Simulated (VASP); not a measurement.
# ZrS (P4/nmm) in VASP: notebook

One crystal, ZrS, is run at these levels: PBE; tasks: single point.

All numbers are computed with VASP 6.6.1; they aren't measurements. Logs are shortened: lines on timing, memory, paths and dates and some standing lists are left out, and cuts for length are marked.

**1. Starting point**

It takes space group P4/nmm (No. 129, tetragonal). The conventional cell has a = 3.550 Å, b = 3.550 Å, c = 6.310 Å, α = 90.00°, β = 90.00°, γ = 90.00°. Zr (site symmetry 4mm) is surrounded by 4 S at 2.62 Å. S (site symmetry 4mm) has 4 Zr at 2.62 Å as nearest neighbours.

**2. Single point, PBE**

File INCAR:

```
PREC = Accurate
ENCUT = 450
EDIFF = 1E-7
ISMEAR = 0
SIGMA = 0.02
LREAL = False
LASPH = True
NELM = 80
ALGO = Normal
ISIF = 2
LWAVE = False
LCHARG = False
GGA = PE
```

File KPOINTS:

```
Automatic mesh
0
Gamma
  4 4 2
```

File POSCAR:

```
ZrS
1.0
    3.5500000000      0.0000000000      0.0000000000
    0.0000000000      3.5500000000      0.0000000000
    0.0000000000      0.0000000000      6.3100000000
Zr S
2 2
Direct
    0.5000000000      0.0000000000      0.8100000000
    0.0000000000      0.5000000000      0.1900000000
    0.5000000000      0.0000000000      0.3100000000
    0.0000000000      0.5000000000      0.6900000000
```

Potentials or basis: VASP PAW PBE potentials, release 64 (Zr_sv_GW, S_GW).

Launch:

```
$ cat potpaw_PBE.64/Zr_sv_GW/POTCAR potpaw_PBE.64/S_GW/POTCAR > POTCAR
$ mpirun -np 1 vasp_std > vasp.out
```

OUTCAR:

```text
PREC = Accurate
   ENCUT = 450
   EDIFF = 1E-7
   ISMEAR = 0
   LREAL = False
   LASPH = True
   NELM = 80
   ISIF = 2
   GGA = PE

 ion  position               nearest neighbor table
   1  0.500  0.000  0.810-
   2  0.000  0.500  0.190-
   3  0.500  0.000  0.310-
   4  0.000  0.500  0.690-

  LATTYP: Found a simple tetragonal cell.
 ALAT       =     3.5500000000
 C/A-ratio  =     1.7774647887

  Lattice vectors:

 A1 = (   3.5500000000,   0.0000000000,   0.0000000000)
 A2 = (   0.0000000000,   3.5500000000,   0.0000000000)
 A3 = (   0.0000000000,   0.0000000000,   6.3100000000)

Analysis of symmetry for initial positions (statically):
=====================================================================
 Subroutine PRICEL returns:
 Original cell was already a primitive cell.

 Routine SETGRP: Setting up the symmetry group for a
 simple tetragonal supercell.

 Subroutine GETGRP returns: Found 16 space group operations
 (whereof  8 operations were pure point group operations)
 out of a pool of 16 trial point group operations.

The static configuration has the point symmetry D_2d.
 The point group associated with its full space group is D_4h.

Analysis of symmetry for dynamics (positions and initial velocities):
=====================================================================
 Subroutine PRICEL returns:
 Original cell was already a primitive cell.

 Routine SETGRP: Setting up the symmetry group for a
 simple tetragonal supercell.

 Subroutine GETGRP returns: Found 16 space group operations
 (whereof  8 operations were pure point group operations)
 out of a pool of 16 trial point group operations.

The dynamic configuration has the point symmetry D_2d.
 The point group associated with its full space group is D_4h.

 Subroutine INISYM returns: Found 16 space group operations
 (whereof  8 operations are pure point group operations),
 and found     1 'primitive' translations

----------------------------------------------------------------------------------------

                                     Primitive cell

  volume of cell :      79.5218

  direct lattice vectors                    reciprocal lattice vectors
     3.550000000  0.000000000  0.000000000     0.281690141  0.000000000  0.000000000
     0.000000000  3.550000000  0.000000000     0.000000000  0.281690141  0.000000000
     0.000000000  0.000000000  6.310000000     0.000000000  0.000000000  0.158478605

  length of vectors
     3.550000000  3.550000000  6.310000000     0.281690141  0.281690141  0.158478605

  position of ions in fractional coordinates (direct lattice)
     0.500000000  0.000000000  0.810000000
     0.000000000  0.500000000  0.190000000
     0.500000000  0.000000000  0.310000000
     0.000000000  0.500000000  0.690000000

  ion indices of the primitive-cell ions
   primitive index   ion index
                 1           1
                 2           2
                 3           3
                 4           4

----------------------------------------------------------------------------------------

 KPOINTS: Automatic mesh

Automatic generation of k-mesh.
 Grid dimensions read from file:
 generate k-points for:    4    4    2

 Generating k-lattice:

  Cartesian coordinates                     Fractional coordinates (reciprocal lattice)
     0.070422535  0.000000000  0.000000000     0.250000000  0.000000000  0.000000000
     0.000000000  0.070422535  0.000000000     0.000000000  0.250000000  0.000000000
     0.000000000  0.000000000  0.079239303     0.000000000  0.000000000  0.500000000

  Length of vectors
     0.070422535  0.070422535  0.079239303

  Shift w.r.t. Gamma in fractional coordinates (k-lattice)
     0.000000000  0.000000000  0.000000000

 Subroutine IBZKPT returns following result:
 ===========================================

 Found     12 irreducible k-points:

 Following reciprocal coordinates:
            Coordinates               Weight
  0.000000  0.000000  0.000000      1.000000
  0.250000  0.000000  0.000000      4.000000
  0.500000  0.000000  0.000000      2.000000
  0.250000  0.250000  0.000000      4.000000
  0.500000  0.250000  0.000000      4.000000
  0.500000  0.500000  0.000000      1.000000
  0.000000  0.000000  0.500000      1.000000
  0.250000  0.000000  0.500000      4.000000
  0.500000  0.000000  0.500000      2.000000
  0.250000  0.250000  0.500000      4.000000
  0.500000  0.250000  0.500000      4.000000
  0.500000  0.500000  0.500000      1.000000
   k-points           NKPTS =     12   k-points in BZ     NKDIM =     12   number of bands    NBANDS=     22
   number of dos      NEDOS =    301   number of ions     NIONS =      4
   total plane-waves  NPLWV =  37632
   dimension x,y,z NGX =    28 NGY =   28 NGZ =   48
   dimension x,y,z NGXF=    56 NGYF=   56 NGZF=   96
   ions per type =               2   2
   NGX,Y,Z   is equivalent  to a cutoff of  13.11, 13.11, 12.65 a.u.
   NGXF,Y,Z  is equivalent  to a cutoff of  26.22, 26.22, 25.29 a.u.
 SYSTEM =  unknown system
   PREC   = accura    normal or accurate (medium, high low for compatibility)
   ISTART =      0    job   : 0-new  1-cont  2-samecut
   ICHARG =      2    charge: 1-file 2-atom 10-const
   ISPIN  =      1    spin polarized calculation?
   LNONCOLLINEAR =      F non collinear calculations
   LSORBIT =      F    spin-orbit coupling
   LASPH  =      T    aspherical Exc in radial PAW
   ENCUT  =  450.0 eV  33.07 Ry    5.75 a.u.   6.14  6.14 10.91*2*pi/ulx,y,z
   NELM   =     80;   NELMIN=  2; NELMDL= -5     # of ELM steps
   EDIFF  = 0.1E-06   stopping-criterion for ELM
   LREAL  =      F    real-space projection
   EDIFFG = 0.1E-05   stopping-criterion for IOM
   NSW    =      0    number of steps for IOM
   IBRION =     -1    ionic relax: 0-MD 1-quasi-New 2-CG
   NFREE  =      0    steps in history (QN), initial steepest desc. (CG)
   ISIF   =      2    stress and relaxation
   ISYM   =      2    0-nonsym 1-usesym 2-fastsym
   POTIM  = 0.5000    time-step for ionic-motion
   TEBEG  =    0.0;   TEEND  =   0.0 temperature during run
   PSTRESS=    0.0 pullay stress
   NELECT =      36.0000    total number of electrons
   NUPDOWN=      -1.0000    fix difference up-down
   EMIN   =  10.00;   EMAX   =-10.00  energy-range for DOS
   EFERMI =   0.00;   METHOD = LEGACY
   ISMEAR =     0;   SIGMA  =   0.02  broadening in eV -4-tet -1-fermi 0-gaus
   EFERMI_NEDOS =   21; number of points for ismear=-14 and -15
   IALGO  =     38    algorithm
   IMIX   =      4    mixing-type and parameters
     AMIX     =   0.40;   BMIX     =  1.00
     AMIX_MAG =   1.60;   BMIX_MAG =  1.00
  volume/ion in A,a.u.               =      19.88       134.16
  Fermi-wavevector in a.u.,A,eV,Ry     =   1.257034  2.375450 21.499030  1.580134
  Thomas-Fermi vector in A             =   2.390713
   LORBIT       =      0    0 simple, 1 ext, 2 COOP (PROOUT), +10 PAW based schemes
   GGA     = PE    functional components
   LHFCALC =     F    Hartree Fock is set to
   AEXX    =    0.0000 exact exchange contribution
   IVDW    =     0    specifies the selected vdW correction
   LEPSILON=     F    determine dielectric tensor
   LRPA    =     F    only Hartree local field effects (RPA)
 non-spin polarized calculation
 Gauss-broadening in eV      SIGMA  =   0.02
  energy-cutoff  :      450.00
  volume of cell :       79.52
 maximum number of plane-waves:      1760
 NGX is ok and might be reduce to    28
   NGX = 13   NGY = 13   NGZ = 21

 number of electron      36.0000006 magnetization

 Free energy of the ion-electron system (eV)
  ---------------------------------------------------
  ext. energy  EPLUGINS =         0.00000000
  ---------------------------------------------------
  free energy    TOTEN  =       -34.29914701 eV

  energy without entropy =      -34.29802350  energy(sigma->0) =      -34.29858526

 E-fermi :   8.9817     XC(G=0): -10.8789

 val. band max:        8.9721959440   @ k =   0.2500   0.0000   0.0000
 cond. band min:       9.0591222289   @ k =   0.2500   0.0000   0.0000
 fundamental gap:      0.0869262849
 Fermi energy:         8.9817346686

 k-point     1 :       0.0000    0.0000    0.0000
  band No.  band energies     occupation
      1     -40.7960      2.00000
      2     -40.7624      2.00000
      3     -18.9015      2.00000
      4     -18.7909      2.00000
      5     -18.7909      2.00000
      6     -18.7026      2.00000
[... 14 lines left out ...]
     21       9.7062      0.00000
     22       9.7064      0.00000

 k-point     2 :       0.2500    0.0000    0.0000
  band No.  band energies     occupation
      1     -40.7835      2.00000
      2     -40.7597      2.00000
      3     -18.9300      2.00000
      4     -18.9043      2.00000
      5     -18.7985      2.00000
      6     -18.7636      2.00000
[... 14 lines left out ...]
     21       9.3291      0.00000
     22      10.0405      0.00000

 k-point     3 :       0.5000    0.0000    0.0000
  band No.  band energies     occupation
      1     -40.7644      2.00000
      2     -40.7644      2.00000
      3     -19.0302      2.00000
      4     -19.0302      2.00000
      5     -18.7409      2.00000
      6     -18.7409      2.00000
[... 14 lines left out ...]
     21       9.9160      0.00000
     22       9.9160      0.00000
[... 176 lines left out ...]
 k-point    11 :       0.5000    0.2500    0.5000
  band No.  band energies     occupation
      1     -40.7574      2.00000
      2     -40.7574      2.00000
      3     -19.0023      2.00000
      4     -19.0023      2.00000
      5     -18.8239      2.00000
      6     -18.8239      2.00000
[... 14 lines left out ...]
     21      11.6454      0.00000
     22      11.6641      0.00000

 k-point    12 :       0.5000    0.5000    0.5000
  band No.  band energies     occupation
      1     -40.7507      2.00000
      2     -40.7507      2.00000
      3     -19.0029      2.00000
      4     -19.0029      2.00000
      5     -18.8756      2.00000
      6     -18.8756      2.00000
[... 14 lines left out ...]
     21      12.1207      0.00000
     22      12.1218      0.00000

------------------------ aborting loop because EDIFF is reached ----------------------------------------

  FORCE on cell =-STRESS in cart. coord.  units (eV):
  Direction    XX          YY          ZZ          XY          YZ          ZX
  --------------------------------------------------------------------------------------
  -------------------------------------------------------------------------------------
  Total       -2.6517246     -2.6517246     -4.0348113      0.0000000      0.0000000      0.0000000
  in kB      -53.4260340    -53.4260340    -81.2919888      0.0000000      0.0000000      0.0000000
  external PRESSURE =     -62.7146856 kB  Pullay stress =       0.0000000 kB

 VOLUME and BASIS-vectors are now :
 -----------------------------------------------------------------------------
  energy-cutoff  :      450.00
  volume of cell :       79.52
      direct lattice vectors                 reciprocal lattice vectors
     3.550000000  0.000000000  0.000000000     0.281690141  0.000000000  0.000000000
     0.000000000  3.550000000  0.000000000     0.000000000  0.281690141  0.000000000
     0.000000000  0.000000000  6.310000000     0.000000000  0.000000000  0.158478605

 POSITION                                       TOTAL-FORCE (eV/Angst)
 -----------------------------------------------------------------------------------
      1.77500      0.00000      5.11110         0.000000      0.000000      0.699220
      0.00000      1.77500      1.19890        -0.000000      0.000000     -0.699220
      1.77500      0.00000      1.95610        -0.000000      0.000000      0.212497
      0.00000      1.77500      4.35390        -0.000000     -0.000000     -0.212497
 -----------------------------------------------------------------------------------
    total drift:                                0.000000     -0.000000      0.000000

  FREE ENERGIE OF THE ION-ELECTRON SYSTEM (eV)
  ---------------------------------------------------
  free  energy   TOTEN  =       -34.2991470149 eV

  energy  without entropy=      -34.2980235046  energy(sigma->0) =      -34.29858526
```

Wall time 18 s (1 thread of AMD EPYC 9R45 (Zen 5), shared host); peak memory 0.16 GiB.

What came out:

```
Free energy            : -34.2991 eV
Pressure               : -6.3 GPa
Largest force          : 0.699 eV/Å
Band gap on the k mesh : none (metal or under the smearing width)
```

Forces on the atoms (eV/Å):
```
Zr   0.000  0.000  0.699
Zr   0.000  0.000 -0.699
S    0.000  0.000  0.212
S    0.000  0.000 -0.212
```

Caveat: the k mesh is coarse (spacing up to 0.50 Å⁻¹), so the values aren't converged.

**3. Single point, PBE**

File INCAR:

```
SYSTEM = ZrS
ALGO = Fast
EDIFF = 1E-6
ENCUT = 450
GGA = PE
ISIF = 2
ISMEAR = 0
LASPH = .True.
LCHARG = .True.
LELF = .True.
LREAL = .False.
LVHAR = .True.
LWAVE = .False.
NBANDS = 26
NELM = 80
PREC = Accurate
SIGMA = 0.02
```

File KPOINTS:

```
k-points
0
Gamma
  3 3 2
  0 0 0
```

POSCAR is that of step 2.

Potentials or basis: VASP PAW PBE potentials, release 64 (Zr_sv_GW, S_GW).

Launch:

```
$ cat potpaw_PBE.64/Zr_sv_GW/POTCAR potpaw_PBE.64/S_GW/POTCAR > POTCAR
$ mpirun -np 1 vasp_std > vasp.out
```

OUTCAR:

```text
SYSTEM = ZrS
   EDIFF = 1E-6
   ENCUT = 450
   GGA = PE
   ISIF = 2
   ISMEAR = 0
   LASPH = .True.
   LREAL = .False.
   NELM = 80
   PREC = Accurate

 ion  position               nearest neighbor table
   1  0.500  0.000  0.810-
   2  0.000  0.500  0.190-
   3  0.500  0.000  0.310-
   4  0.000  0.500  0.690-

  LATTYP: Found a simple tetragonal cell.
 ALAT       =     3.5500000000
 C/A-ratio  =     1.7774647887

  Lattice vectors:

 A1 = (   3.5500000000,   0.0000000000,   0.0000000000)
 A2 = (   0.0000000000,   3.5500000000,   0.0000000000)
 A3 = (   0.0000000000,   0.0000000000,   6.3100000000)

Analysis of symmetry for initial positions (statically):
=====================================================================
 Subroutine PRICEL returns:
 Original cell was already a primitive cell.

 Routine SETGRP: Setting up the symmetry group for a
 simple tetragonal supercell.

 Subroutine GETGRP returns: Found 16 space group operations
 (whereof  8 operations were pure point group operations)
 out of a pool of 16 trial point group operations.

The static configuration has the point symmetry D_2d.
 The point group associated with its full space group is D_4h.

Analysis of symmetry for dynamics (positions and initial velocities):
=====================================================================
 Subroutine PRICEL returns:
 Original cell was already a primitive cell.

 Routine SETGRP: Setting up the symmetry group for a
 simple tetragonal supercell.

 Subroutine GETGRP returns: Found 16 space group operations
 (whereof  8 operations were pure point group operations)
 out of a pool of 16 trial point group operations.

The dynamic configuration has the point symmetry D_2d.
 The point group associated with its full space group is D_4h.

 Subroutine INISYM returns: Found 16 space group operations
 (whereof  8 operations are pure point group operations),
[... 100 lines left out ...]
     AMIX     =   0.40;   BMIX     =  1.00
     AMIX_MAG =   1.60;   BMIX_MAG =  1.00
  volume/ion in A,a.u.               =      19.88       134.16
  Fermi-wavevector in a.u.,A,eV,Ry     =   1.257034  2.375450 21.499030  1.580134
  Thomas-Fermi vector in A             =   2.390713
   LORBIT       =      0    0 simple, 1 ext, 2 COOP (PROOUT), +10 PAW based schemes
   GGA     = PE    functional components
   LHFCALC =     F    Hartree Fock is set to
   AEXX    =    0.0000 exact exchange contribution
   IVDW    =     0    specifies the selected vdW correction
   LEPSILON=     F    determine dielectric tensor
   LRPA    =     F    only Hartree local field effects (RPA)
 non-spin polarized calculation
 RMM-DIIS sequential band-by-band and
 Gauss-broadening in eV      SIGMA  =   0.02
  energy-cutoff  :      450.00
  volume of cell :       79.52
 maximum number of plane-waves:      1749
 NGX is ok and might be reduce to    28
   NGX = 13   NGY = 13   NGZ = 21

 number of electron      36.0000006 magnetization

 Free energy of the ion-electron system (eV)
  ---------------------------------------------------
  ext. energy  EPLUGINS =         0.00000000
  ---------------------------------------------------
  free energy    TOTEN  =       -34.20641867 eV

  energy without entropy =      -34.20181383  energy(sigma->0) =      -34.20411625

 E-fermi :   9.1261     XC(G=0): -10.8753

 val. band max:        8.5635548720   @ k =   0.3333   0.0000   0.0000
 cond. band min:       9.1270587482   @ k =   0.3333   0.0000   0.0000
 fundamental gap:      0.5635038762
 Fermi energy:         9.1261188040

 k-point     1 :       0.0000    0.0000    0.0000
  band No.  band energies     occupation
      1     -40.8041      2.00000
      2     -40.7703      2.00000
      3     -18.9142      2.00000
      4     -18.7971      2.00000
      5     -18.7971      2.00000
      6     -18.7086      2.00000
[... 163 lines left out ...]
     25      12.4659      0.00000
     26      13.1607      0.00000

------------------------ aborting loop because EDIFF is reached ----------------------------------------

  FORCE on cell =-STRESS in cart. coord.  units (eV):
  Direction    XX          YY          ZZ          XY          YZ          ZX
  --------------------------------------------------------------------------------------
  -------------------------------------------------------------------------------------
  Total       -2.3466797     -2.3466797     -3.9811407      0.0000000      0.0000000     -0.0000000
  in kB      -47.2800942    -47.2800942    -80.2106519      0.0000000      0.0000000     -0.0000000
  external PRESSURE =     -58.2569467 kB  Pullay stress =       0.0000000 kB

 VOLUME and BASIS-vectors are now :
 -----------------------------------------------------------------------------
  energy-cutoff  :      450.00
  volume of cell :       79.52
      direct lattice vectors                 reciprocal lattice vectors
     3.550000000  0.000000000  0.000000000     0.281690141  0.000000000  0.000000000
     0.000000000  3.550000000  0.000000000     0.000000000  0.281690141  0.000000000
     0.000000000  0.000000000  6.310000000     0.000000000  0.000000000  0.158478605

 POSITION                                       TOTAL-FORCE (eV/Angst)
 -----------------------------------------------------------------------------------
      1.77500      0.00000      5.11110        -0.000000     -0.000000      0.548552
      0.00000      1.77500      1.19890         0.000000      0.000000     -0.548552
      1.77500      0.00000      1.95610        -0.000000      0.000000      0.052868
      0.00000      1.77500      4.35390        -0.000000      0.000000     -0.052868
 -----------------------------------------------------------------------------------
    total drift:                               -0.000000     -0.000000      0.000000

  FREE ENERGIE OF THE ION-ELECTRON SYSTEM (eV)
  ---------------------------------------------------
  free  energy   TOTEN  =       -34.2064186663 eV

  energy  without entropy=      -34.2018138312  energy(sigma->0) =      -34.20411625
```

stdout:

```text
POSCAR found type information on POSCAR ZrS
 POSCAR found :  2 types and       4 ions
 scaLAPACK will be used
 LDA part: xc-table for (Slater+PW92), standard interpolation
 POSCAR, INCAR and KPOINTS ok, starting setup
 FFT: planning ... GRIDC
 FFT: planning ... GRID_SOFT
 FFT: planning ... GRID
 WAVECAR not read
 entering main loop
```

Wall time 19 s (1 thread of AMD EPYC 9R45 (Zen 5), shared host); peak memory 0.16 GiB.

Results:

```
Free energy            : -34.2064 eV
Pressure               : -5.8 GPa
Largest force          : 0.549 eV/Å
Band gap on the k mesh : none (metal or under the smearing width)
```

Forces on the atoms (eV/Å):
```
Zr   0.000  0.000  0.549
Zr   0.000  0.000 -0.549
S    0.000  0.000  0.053
S    0.000  0.000 -0.053
```

Stress tensor (GPa, compression positive):
```
-4.73  0.00  0.00
 0.00 -4.73  0.00
 0.00  0.00 -8.02
```

Levels at points of the mesh, in eV from the Fermi level:
| k point | band 15 | band 16 | band 17 | band 18 | band 19 | band 20 | band 21 | band 22 |
| --- | --- | --- | --- | --- | --- | --- | --- | --- |
| (0.00, 0.00, 0.00) | -3.06 | -3.06 | -2.80 | -1.55 | -0.76 | 0.53 | 0.56 | 0.56 |
| (0.00, 0.00, 0.50) | -2.91 | -2.91 | -2.61 | -1.83 | 0.57 | 0.57 | 0.61 | 1.10 |

Caveat: the k mesh is coarse (spacing up to 0.59 Å⁻¹), so the values aren't converged.

(Part 1 of 2 ends here.)
